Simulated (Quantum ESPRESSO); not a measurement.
# BaSi2 (P-3m1) in Quantum ESPRESSO: a series of runs

One crystal, BaSi2, is run at these levels: PBEsol; tasks: phonon dispersion, Wannier functions.

Everything below comes from runs of Quantum ESPRESSO 7.5. Logs are shortened: lines on timing, memory, paths and dates and some standing lists are left out, and cuts for length are marked.

### 1 Starting point

The structure is trigonal, space group P-3m1 (No. 164). The conventional cell has a = 4.062 Å, b = 4.062 Å, c = 5.409 Å, α = 90.00°, β = 90.00°, γ = 120.00°. Around Ba (site symmetry -3m) lie 6 Si at 3.33 Å. Si (site symmetry 3m) is surrounded by 3 Si at 2.45 Å.

The cell is a database's computed one.

### 2 Phonon dispersion, PBEsol

Contents of pw.in:

```
&CONTROL
  calculation = 'scf'
  prefix = 'pwscf'
  outdir = './tmp'
  pseudo_dir = './pseudo'
  tprnfor = .true.
  tstress = .true.
  disk_io = 'low'
/
&SYSTEM
  ibrav = 0
  nat = 3
  ntyp = 2
  ecutwfc = 44
  nbnd = 15
  occupations = 'smearing'
  smearing = 'mp'
  degauss = 0.01999163
/
&ELECTRONS
  conv_thr = 6d-10
  electron_maxstep = 120
  mixing_beta = 0.5
/
ATOMIC_SPECIES
Ba   137.3270 Ba.upf
Si    28.0850 Si.upf
CELL_PARAMETERS angstrom
   4.0620253061    0.0000000000    0.0000000000
  -2.0310126531    3.5178171059    0.0000000000
   0.0000000000    0.0000000000    5.4091081100
ATOMIC_POSITIONS crystal
Ba     0.0000000000    0.0000000000    0.0000000000
Si     0.3333333333    0.6666666667    0.4357641500
Si     0.6666666667    0.3333333333    0.5642358500
K_POINTS automatic
6 6 4 0 0 0
```

Contents of relax.in:

```
&CONTROL
  calculation = 'vc-relax'
  prefix = 'pwscf'
  outdir = './tmp'
  pseudo_dir = './pseudo'
  tprnfor = .true.
  tstress = .true.
  disk_io = 'low'
  nstep = 40
  forc_conv_thr = 0.0001
  etot_conv_thr = 1d-06
/
&SYSTEM
  ibrav = 0
  nat = 3
  ntyp = 2
  ecutwfc = 44
  nbnd = 15
  occupations = 'smearing'
  smearing = 'mp'
  degauss = 0.01999163
/
&ELECTRONS
  conv_thr = 6d-10
  electron_maxstep = 120
  mixing_beta = 0.5
/
&IONS
  ion_dynamics = 'bfgs'
/
&CELL
  cell_dynamics = 'bfgs'
  press = 0
  press_conv_thr = 0.2
/
ATOMIC_SPECIES
Ba   137.3270 Ba.upf
Si    28.0850 Si.upf
CELL_PARAMETERS angstrom
   4.0620253061    0.0000000000    0.0000000000
  -2.0310126531    3.5178171059    0.0000000000
   0.0000000000    0.0000000000    5.4091081100
ATOMIC_POSITIONS crystal
Ba     0.0000000000    0.0000000000    0.0000000000
Si     0.3333333333    0.6666666667    0.4357641500
Si     0.6666666667    0.3333333333    0.5642358500
K_POINTS automatic
6 6 4 0 0 0
```

Contents of scf2.in:

```
&CONTROL
  calculation = 'scf'
  prefix = 'pwscf'
  outdir = './tmp'
  pseudo_dir = './pseudo'
  tprnfor = .true.
  tstress = .true.
  disk_io = 'low'
/
&SYSTEM
  ibrav = 0
  nat = 3
  ntyp = 2
  ecutwfc = 44
  nbnd = 15
  occupations = 'smearing'
  smearing = 'mp'
  degauss = 0.01999163
/
&ELECTRONS
  conv_thr = 1d-13
  electron_maxstep = 120
  mixing_beta = 0.5
  startingpot = 'file'
  startingwfc = 'file'
/
ATOMIC_SPECIES
Ba   137.3270 Ba.upf
Si    28.0850 Si.upf
CELL_PARAMETERS angstrom
   4.0584234893    0.0000000000    0.0000000000
  -2.0292117447    3.5146978411    0.0000000000
   0.0000000000    0.0000000000    5.1549631017
ATOMIC_POSITIONS crystal
Ba     0.0000000000    0.0000000000    0.0000000000
Si     0.3333333333    0.6666666667    0.4442508921
Si     0.6666666667    0.3333333333    0.5557491079
K_POINTS automatic
6 6 4 0 0 0
```

Contents of ph.in:

```
phonon_bands of BaSi2
&INPUTPH
  prefix = 'pwscf'
  outdir = './tmp'
  tr2_ph = 1d-16
  fildyn = 'dyn'
  niter_ph = 60
  alpha_mix(1) = 0.4
  ldisp = .true.
  nq1 = 2
  nq2 = 2
  nq3 = 2
/
```

Contents of q2r.in:

```
&INPUT
  fildyn = 'dyn'
  zasr = 'crystal'
  flfrc = 'fc'
/
```

Contents of matdyn.in:

```
&INPUT
  asr = 'crystal'
  flfrc = 'fc'
  flfrq = 'freq'
  q_in_cryst_coord = .true.
  flvec = ' '
/
80
 0.0000000000  0.0000000000  0.0000000000
 0.0500000000  0.0000000000  0.0000000000
 0.1000000000  0.0000000000  0.0000000000
 0.1500000000  0.0000000000  0.0000000000
 0.2000000000  0.0000000000  0.0000000000
 0.2500000000  0.0000000000  0.0000000000
 0.3000000000  0.0000000000  0.0000000000
 0.3500000000  0.0000000000  0.0000000000
 0.4000000000  0.0000000000  0.0000000000
 0.4500000000  0.0000000000  0.0000000000
 0.5000000000  0.0000000000  0.0000000000
 0.4666666667  0.0666666667  0.0000000000
 0.4333333333  0.1333333333  0.0000000000
 0.4000000000  0.2000000000  0.0000000000
 0.3666666667  0.2666666667  0.0000000000
 0.3333333333  0.3333333333  0.0000000000
 0.3055555556  0.3055555556  0.0000000000
 0.2777777778  0.2777777778  0.0000000000
 0.2500000000  0.2500000000  0.0000000000
 0.2222222222  0.2222222222  0.0000000000
 0.1944444444  0.1944444444  0.0000000000
 0.1666666667  0.1666666667  0.0000000000
 0.1388888889  0.1388888889  0.0000000000
 0.1111111111  0.1111111111  0.0000000000
 0.0833333333  0.0833333333  0.0000000000
 0.0555555556  0.0555555556  0.0000000000
 0.0277777778  0.0277777778  0.0000000000
 0.0000000000  0.0000000000  0.0000000000
 0.0000000000  0.0000000000  0.0714285714
 0.0000000000  0.0000000000  0.1428571429
 0.0000000000  0.0000000000  0.2142857143
 0.0000000000  0.0000000000  0.2857142857
 0.0000000000  0.0000000000  0.3571428571
 0.0000000000  0.0000000000  0.4285714286
 0.0000000000  0.0000000000  0.5000000000
 0.0500000000  0.0000000000  0.5000000000
 0.1000000000  0.0000000000  0.5000000000
 0.1500000000  0.0000000000  0.5000000000
 0.2000000000  0.0000000000  0.5000000000
 0.2500000000  0.0000000000  0.5000000000
 0.3000000000  0.0000000000  0.5000000000
 0.3500000000  0.0000000000  0.5000000000
 0.4000000000  0.0000000000  0.5000000000
 0.4500000000  0.0000000000  0.5000000000
 0.5000000000  0.0000000000  0.5000000000
 0.4722222222  0.0555555556  0.5000000000
 0.4444444444  0.1111111111  0.5000000000
 0.4166666667  0.1666666667  0.5000000000
 0.3888888889  0.2222222222  0.5000000000
 0.3611111111  0.2777777778  0.5000000000
 0.3333333333  0.3333333333  0.5000000000
 0.3076923077  0.3076923077  0.5000000000
 0.2820512821  0.2820512821  0.5000000000
 0.2564102564  0.2564102564  0.5000000000
 0.2307692308  0.2307692308  0.5000000000
 0.2051282051  0.2051282051  0.5000000000
 0.1794871795  0.1794871795  0.5000000000
 0.1538461538  0.1538461538  0.5000000000
 0.1282051282  0.1282051282  0.5000000000
 0.1025641026  0.1025641026  0.5000000000
 0.0769230769  0.0769230769  0.5000000000
 0.0512820513  0.0512820513  0.5000000000
 0.0256410256  0.0256410256  0.5000000000
 0.0000000000  0.0000000000  0.5000000000
 0.5000000000  0.0000000000  0.5000000000
 0.5000000000  0.0000000000  0.4285714286
 0.5000000000  0.0000000000  0.3571428571
 0.5000000000  0.0000000000  0.2857142857
 0.5000000000  0.0000000000  0.2142857143
 0.5000000000  0.0000000000  0.1428571429
 0.5000000000  0.0000000000  0.0714285714
 0.5000000000  0.0000000000  0.0000000000
 0.3333333333  0.3333333333  0.0000000000
 0.3333333333  0.3333333333  0.0714285714
 0.3333333333  0.3333333333  0.1428571429
 0.3333333333  0.3333333333  0.2142857143
 0.3333333333  0.3333333333  0.2857142857
 0.3333333333  0.3333333333  0.3571428571
 0.3333333333  0.3333333333  0.4285714286
 0.3333333333  0.3333333333  0.5000000000
```

Contents of matdyn_dos.in:

```
&INPUT
  asr = 'crystal'
  flfrc = 'fc'
  dos = .true.
  fldos = 'phdos'
  nk1 = 9
  nk2 = 9
  nk3 = 8
  deltaE = 2
  flvec = ' '
  flfrq = ' '
/
```

Potentials or basis: PseudoDojo 0.4.1 SR PBEsol standard.

The run is started by

```sh
> OMP_NUM_THREADS=1 pw.x -in pw.in > pw.out
> OMP_NUM_THREADS=1 pw.x -in relax.in > relax.out
> OMP_NUM_THREADS=1 pw.x -in scf2.in > scf2.out
> OMP_NUM_THREADS=1 ph.x -in ph.in > ph.out
> OMP_NUM_THREADS=1 q2r.x -in q2r.in > q2r.out
> OMP_NUM_THREADS=1 matdyn.x -in matdyn.in > matdyn.out
> OMP_NUM_THREADS=1 matdyn.x -in matdyn_dos.in > matdyn_dos.out
```

pw.out:

```text
This program is part of the open-source Quantum ESPRESSO suite
     for quantum simulation of materials; please cite
[... 9 lines left out ...]
     --------------------
     sticks:   dense  smooth     PW     G-vecs:    dense   smooth      PW
     Sum         721     721    211                20503    20503    3389

     Using Slab Decomposition

     bravais-lattice index     =            0
     lattice parameter (alat)  =       7.6761  a.u.
     unit-cell volume          =     521.6007 (a.u.)^3
     number of atoms/cell      =            3
     number of atomic types    =            2
     number of electrons       =        18.00
     number of Kohn-Sham states=           15
     kinetic-energy cutoff     =      44.0000  Ry
     charge density cutoff     =     176.0000  Ry
     scf convergence threshold =      6.0E-10
     mixing beta               =       0.5000
     number of iterations used =            8  plain     mixing
     Exchange-correlation= PBESOL
                           (   1   4  10   8   0   0   0)

     celldm(1)=   7.676115  celldm(2)=   0.000000  celldm(3)=   0.000000
     celldm(4)=   0.000000  celldm(5)=   0.000000  celldm(6)=   0.000000

     crystal axes: (cart. coord. in units of alat)
               a(1) = (   1.000000   0.000000   0.000000 )
               a(2) = (  -0.500000   0.866025   0.000000 )
               a(3) = (   0.000000   0.000000   1.331628 )

     reciprocal axes: (cart. coord. in units 2 pi/alat)
               b(1) = (  1.000000  0.577350 -0.000000 )
               b(2) = (  0.000000  1.154701  0.000000 )
               b(3) = (  0.000000 -0.000000  0.750960 )

     PseudoPot. # 1 for Ba read from file:
     Ba.upf
     Pseudo is Norm-conserving + core correction, Zval = 10.0
     Generated using ONCVPSP code by D. R. Hamann
     Using radial grid of 1936 points,  6 beta functions with:
                l(1) =   0
                l(2) =   0
                l(3) =   1
                l(4) =   1
                l(5) =   2
                l(6) =   2

     PseudoPot. # 2 for Si read from file:
     Si.upf
     Pseudo is Norm-conserving + core correction, Zval =  4.0
     Generated using ONCVPSP code by D. R. Hamann
     Using radial grid of 1510 points,  6 beta functions with:
                l(1) =   0
                l(2) =   0
                l(3) =   1
                l(4) =   1
                l(5) =   2
                l(6) =   2

     atomic species   valence    mass     pseudopotential
     Ba               10.00   137.32700     Ba( 1.00)
     Si                4.00    28.08500     Si( 1.00)

     12 Sym. Ops., with inversion, found

   Cartesian axes

     site n.     atom                  positions (alat units)
         1        Ba     tau(   1) = (   0.0000000   0.0000000   0.0000000  )
         2        Si     tau(   2) = (  -0.0000000   0.5773503   0.5802759  )
         3        Si     tau(   3) = (   0.5000000   0.2886751   0.7513525  )

     number of k points=    24  Methfessel-Paxton smearing, width (Ry)=  0.0200
                       cart. coord. in units 2pi/alat
        k(    1) = (   0.0000000   0.0000000   0.0000000), wk =   0.0138889
        k(    2) = (   0.0000000   0.0000000   0.1877401), wk =   0.0277778
        k(    3) = (   0.0000000   0.0000000  -0.3754801), wk =   0.0138889
        k(    4) = (   0.0000000   0.1924501   0.0000000), wk =   0.0833333
        k(    5) = (   0.0000000   0.1924501   0.1877401), wk =   0.0833333
        k(    6) = (   0.0000000   0.1924501  -0.3754801), wk =   0.0833333
[... 16 lines left out ...]
        k(   23) = (   0.0000000   0.3849002  -0.1877401), wk =   0.0833333
        k(   24) = (  -0.1666667   0.4811252  -0.1877401), wk =   0.1666667

     Dense  grid:    20503 G-vectors     FFT dimensions: (  36,  36,  45)

     Initial potential from superposition of free atoms

     starting charge      17.9836, renormalised to      18.0000
     Starting wfcs are   13 randomized atomic wfcs +    2 random wfcs

     Self-consistent Calculation

     iteration #  1     ecut=    44.00 Ry     beta= 0.50
     Davidson diagonalization with overlap
     ethr =  1.00E-02,  avg # of iterations =  6.3

     Threshold (ethr) on eigenvalues was too large:
     Diagonalizing with lowered threshold

     Davidson diagonalization with overlap
     ethr =  2.27E-04,  avg # of iterations =  5.6

     total energy              =     -73.20081728 Ry
     estimated scf accuracy    <       0.04054470 Ry

     iteration #  2     ecut=    44.00 Ry     beta= 0.50
     Davidson diagonalization with overlap
     ethr =  2.25E-04,  avg # of iterations =  1.4
[... 36 lines left out ...]
     total energy              =     -73.20310481 Ry
     estimated scf accuracy    <          6.8E-09 Ry

     iteration #  8     ecut=    44.00 Ry     beta= 0.50
     Davidson diagonalization with overlap
     ethr =  3.76E-11,  avg # of iterations =  2.2

     End of self-consistent calculation

          k = 0.0000 0.0000 0.0000 (  2535 PWs)   bands (ev):

   -19.3171  -4.7581  -4.1323  -4.1323  -2.2913   5.5772   6.8795   6.8795
     7.3480   8.8874  10.6737  10.6737  11.8430  11.8430  12.0076

          k = 0.0000 0.0000 0.1877 (  2578 PWs)   bands (ev):

   -19.3158  -4.9775  -4.1294  -4.1294  -1.8312   4.5976   6.9778   6.9778
     8.3283   9.0046   9.9726   9.9726  11.2947  11.2947  11.6640
[... 28 lines left out ...]
   -19.2449  -4.8882  -4.6784  -4.2891  -0.9163   2.7248   5.5778   5.8967
     7.2826   9.1354  11.1367  11.3359  11.8650  13.3647  13.6015

          k = 0.0000 0.3849-0.3755 (  2568 PWs)   bands (ev):

   -19.2439  -4.8547  -4.7722  -4.2842  -0.8278   2.6911   5.6133   5.7753
     7.5099   9.1977  10.8991  11.4108  12.0818  13.1315  13.6113

          k = 0.0000-0.5774 0.0000 (  2570 PWs)   bands (ev):

   -19.2216  -5.1366  -4.5184  -4.3460   0.0189   1.1441   5.4414   5.8758
     7.8361   8.4845   9.7105  10.6847  12.4490  14.7452  14.7482

          k = 0.0000-0.5774 0.1877 (  2574 PWs)   bands (ev):

   -19.2208  -5.1013  -4.5790  -4.3404  -0.2129   1.3897   5.6833   6.0277
     7.2303   8.3713  10.8448  11.4766  11.7955  13.9901  14.8597

          k = 0.0000-0.5774-0.3755 (  2568 PWs)   bands (ev):

   -19.2199  -5.0646  -4.6371  -4.3348  -0.4198   1.6500   5.5147   6.4748
     6.8224   9.1170  10.6823  10.8381  13.2456  13.4689  15.2035

          k = 0.1667 0.2887 0.0000 (  2556 PWs)   bands (ev):

   -19.2578  -4.7601  -4.6120  -4.3242  -1.2682   3.2686   5.5339   5.8083
     8.2904   9.9215  10.0114  10.5442  11.4608  11.8690  13.3638

          k = 0.1667 0.2887 0.1877 (  2558 PWs)   bands (ev):
[... 41 lines left out ...]
   -19.2923  -4.8868  -4.4004  -4.1839  -1.5711   4.2960   5.6708   6.5684
     8.6506   9.4735   9.9342  10.2474  11.4526  12.0009  12.2694

          k = 0.0000 0.3849-0.1877 (  2578 PWs)   bands (ev):

   -19.2449  -4.9006  -4.6682  -4.2893  -0.8678   2.4741   5.8280   5.9391
     8.3236   8.4210  10.2795  11.0692  11.3943  12.9858  13.7178

          k =-0.1667 0.4811-0.1877 (  2574 PWs)   bands (ev):

   -19.2208  -4.9872  -4.5808  -4.4831  -0.2477   1.6221   4.8126   6.1656
     7.5950   9.6855  10.4325  11.3430  12.0997  12.6573  14.4697

     the Fermi energy is     8.4922 ev

!    total energy              =     -73.20310481 Ry
     estimated scf accuracy    <          4.7E-10 Ry
     smearing contrib. (-TS)   =      -0.00018211 Ry
     internal energy E=F+TS    =     -73.20292270 Ry

     The total energy is F=E-TS. E is the sum of the following terms:
     one-electron contribution =       1.86800413 Ry
     hartree contribution      =       6.62066978 Ry
     xc contribution           =     -19.43352667 Ry
     ewald contribution        =     -62.25806994 Ry

     convergence has been achieved in   8 iterations

     Forces acting on atoms (cartesian axes, Ry/au):

     atom    1 type  1   force =     0.00000000    0.00000000    0.00000000
     atom    2 type  2   force =     0.00000000   -0.00000000    0.00396033
     atom    3 type  2   force =     0.00000000   -0.00000000   -0.00396033

     Total force =     0.005601     Total SCF correction =     0.000008

     Computing stress (Cartesian axis) and pressure

          total   stress  (Ry/bohr**3)                   (kbar)     P=      -22.51
  -0.00011333  -0.00000000  -0.00000000          -16.67       -0.00       -0.00
  -0.00000000  -0.00011333  -0.00000000           -0.00      -16.67       -0.00
   0.00000000   0.00000000  -0.00023249            0.00        0.00      -34.20

=------------------------------------------------------------------------------=
   JOB DONE.
=------------------------------------------------------------------------------=
```

Wall time 32 min (1 thread of Arm Neoverse V1, shared host); peak memory 0.09 GiB.

What came out:

- Free energy: -996.0258 eV
- Relaxed volume: 24.51 Å³/atom
- Relaxed cell: a = 4.058 Å, b = 4.058 Å, c = 5.155 Å, α = 90.00°, β = 90.00°, γ = 120.00°
- Space group after relaxing (to 0.05 Å): P-3m1 (No. 164)
- Pressure after relaxing: 0.0 GPa
- Band gap on the k mesh: none (metal or under the smearing width)
- Highest phonon frequency: 420 cm⁻¹
- Zero-point energy: 0.037 eV/atom

Step by step:
| step | energy change (eV) | largest force (eV/Å) | pressure (GPa) | volume (Å³) |
| --- | --- | --- | --- | --- |
| 1 | 0.0000 | 0.1018 | -2.25 | 77.29 |
| 2 | -0.0131 | 0.1092 | -1.72 | 76.41 |
| 3 | -0.0238 | 0.1137 | -1.18 | 75.53 |
| 4 | -0.0343 | 0.1134 | -0.40 | 74.37 |
| 5 | -0.0403 | 0.0970 | 0.59 | 72.97 |
| 6 | -0.0419 | 0.0852 | 0.57 | 72.95 |
| 7 | -0.0440 | 0.0665 | 0.42 | 73.07 |
| 8 | -0.0462 | 0.0381 | 0.17 | 73.32 |
| 9 | -0.0467 | 0.0215 | 0.02 | 73.49 |
| 10 | -0.0468 | 0.0157 | -0.01 | 73.52 |
| 11 | -0.0468 | 0.0106 | -0.02 | 73.54 |
| 12 | -0.0468 | 0.0037 | -0.02 | 73.54 |
| 13 | -0.0468 | 0.0001 | -0.01 | 73.53 |

Final structure:
```
Ba Si
1.0
     4.05842    0.00000    0.00000
    -2.02921    3.51470    0.00000
     0.00000    0.00000    5.15496
Ba Si
1 2
Direct
  0.00000 0.00000 0.00000
  0.33333 0.66667 0.44425
  0.66667 0.33333 0.55575
```

Levels at points of the mesh, in eV from the Fermi level:
```csv
k point,band 5,band 6,band 7,band 8,band 9,band 10,band 11,band 12,band 13,band 14
"(0.00, 0.00, 0.00)",-11.01,-2.62,-1.95,-1.95,-0.97,0.10,2.01,2.01,3.61,3.61
"(0.00, 0.00, -0.50)",-9.78,-4.55,-1.71,-1.71,0.22,0.77,0.77,1.58,2.28,2.28
"(0.00, -0.50, 0.00)",-8.57,-7.58,-3.04,-2.86,-0.96,0.16,1.57,2.24,4.24,6.19
"(0.00, -0.50, -0.50)",-9.17,-6.95,-3.31,-2.06,-1.49,0.46,2.61,2.99,5.01,5.25
```

Phonon frequencies in cm⁻¹ (negative: imaginary):
```tsv
q point	frequencies
(0.000, 0.000, 0.000)	0 0 0 147 147 183 218 420 420
(0.350, 0.000, 0.000)	81 85 96 160 171 179 270 374 393
(0.367, 0.267, 0.000)	88 91 94 174 176 205 311 324 384
(0.167, 0.167, 0.000)	63 85 94 157 172 178 246 388 400
(0.000, 0.000, 0.071)	16 16 18 147 147 182 217 420 420
(0.050, 0.000, 0.500)	83 83 89 129 132 175 187 416 416
(0.400, 0.000, 0.500)	78 80 100 167 176 183 288 357 385
(0.361, 0.278, 0.500)	91 98 100 175 178 204 312 321 377
(0.179, 0.179, 0.500)	80 88 89 162 169 180 250 380 394
(0.000, 0.000, 0.500)	84 84 91 127 127 175 185 417 417
(0.500, 0.000, 0.071)	87 92 98 166 171 179 318 336 384
(0.333, 0.333, 0.357)	92 98 98 176 176 207 316 316 378
```

Phonon frequencies at the corners of the path (cm⁻¹, interpolated; i marks imaginary ones):
```tsv
point	frequencies
Γ	0 0 0 147 147 183 218 420 420
M	87 93 98 166 170 179 318 337 385
K	90 90 92 175 175 209 316 316 383
A	84 84 91 127 127 175 185 417 417
L	78 79 104 171 177 184 319 330 381
H	92 99 99 176 176 206 316 316 377
```

Phonon states per cell in windows of 20 cm⁻¹ (negative: imaginary):
| from (cm⁻¹) | total | Ba | Si |
| --- | --- | --- | --- |
| 0 | 0.00 | 0.00 | 0.00 |
| 20 | 0.03 | 0.02 | 0.01 |
| 40 | 0.13 | 0.10 | 0.03 |
| 60 | 0.58 | 0.49 | 0.09 |
| 80 | 2.22 | 2.04 | 0.18 |
| 100 | 0.13 | 0.12 | 0.01 |
| 120 | 0.04 | 0.00 | 0.04 |
| 140 | 0.43 | 0.05 | 0.38 |
| 160 | 1.77 | 0.16 | 1.61 |
| 180 | 0.66 | 0.08 | 0.59 |
| 200 | 0.13 | 0.00 | 0.13 |
| 220 | 0.14 | 0.00 | 0.14 |
| 240 | 0.14 | 0.00 | 0.14 |
| 260 | 0.16 | 0.00 | 0.15 |
| 280 | 0.21 | 0.00 | 0.21 |
| 300 | 0.26 | 0.00 | 0.26 |
| 320 | 0.18 | 0.00 | 0.17 |
| 340 | 0.26 | 0.00 | 0.26 |
| 360 | 0.21 | 0.00 | 0.21 |
| 380 | 0.92 | 0.00 | 0.92 |
| 400 | 0.45 | 0.00 | 0.45 |

Harmonic thermodynamics per atom at this volume (zero-point energy 37.0 meV, Debye temperature from the second moment 426 K):
```csv
T (K),free energy (meV),entropy (k_B),heat capacity Cv (k_B)
50,36.5,0.40,0.83
100,32.9,1.27,1.71
200,15.3,2.74,2.47
298.15,-12.5,3.78,2.73
500,-92.0,5.24,2.90
800,-246.7,6.62,2.96
```

Caveat: the k mesh is coarse; the mesh is thin for the phonons of a metal; this release of the barium file is off; the q mesh is small, so phonon branches between its points and thermal values are rough. The run has no spin-orbit coupling, so splittings on Ba are missing.

(Part 1 of 2 ends here.)
